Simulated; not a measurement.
The system is ScS.

```xyz
2
Lattice="0.0000 2.5830 2.5830 2.5830 0.0000 2.5830 2.5830 2.5830 0.0000" Properties=species:S:1:pos:R:3 pbc="T T T"
Sc    2.5830    2.5830    2.5830
S     0.0000    0.0000    0.0000
```

| Quantity | Value |
| --- | --- |
| Program | unnamed code |
| Task | relaxation of cell and atoms |
| Functional | LDA |
| Potentials or basis | built-in PAW |
| Cutoff | 420 eV (not typed: the program's choice for these potentials) |
| k mesh | 9 × 9 × 9 |
| Occupations | fermi-dirac, width 0.05 eV |
| Spin | no spin polarisation |

At the start: volume 17.23 Å³/atom.

Question: How do energy, volume and symmetry change on relaxing?

Answer: It ends after 4 steps and the volume is 16.56 Å³/atom (-3.9 %); space group Fm-3m (No. 225, to 0.05 Å).

The path:
| step | energy change (eV) | largest force (eV/Å) | volume (Å³) |
| --- | --- | --- | --- |
| 1 | 0.0000 | 0.0000 | 34.47 |
| 2 | -0.0188 | 0.0000 | 32.97 |
| 3 | -0.0190 | 0.0000 | 33.13 |
| 4 | -0.0189 | 0.0000 | 33.13 |

Final structure:
```xyz
2
Lattice="0.0000 2.5492 2.5492 2.5492 0.0000 2.5492 2.5492 2.5492 0.0000" Properties=species:S:1:pos:R:3 pbc="T T T"
Sc    2.5492    2.5492    2.5492
S     0.0000    0.0000    0.0000
```

Caveat: the plane-wave basis is chosen anew once the cell has moved, so the energies of steps on either side of that aren't comparable; the PAW data sets come from PBE, with cores solved anew for the run's functional, which leaves a small shift of forces and pressure.

Time and hardware: the LDA cell relaxation behind this (2 atoms in its input) took 2 s on 2 threads of Arm Neoverse V2, with a peak memory of 0.3 GiB. The command was `dft run input.yaml --threads 2 --pin off --max-ram 5632MiB --backend cpu --events-out ev --progress --plain --runs-dir out`. The host was shared with other jobs. The program was a development build.
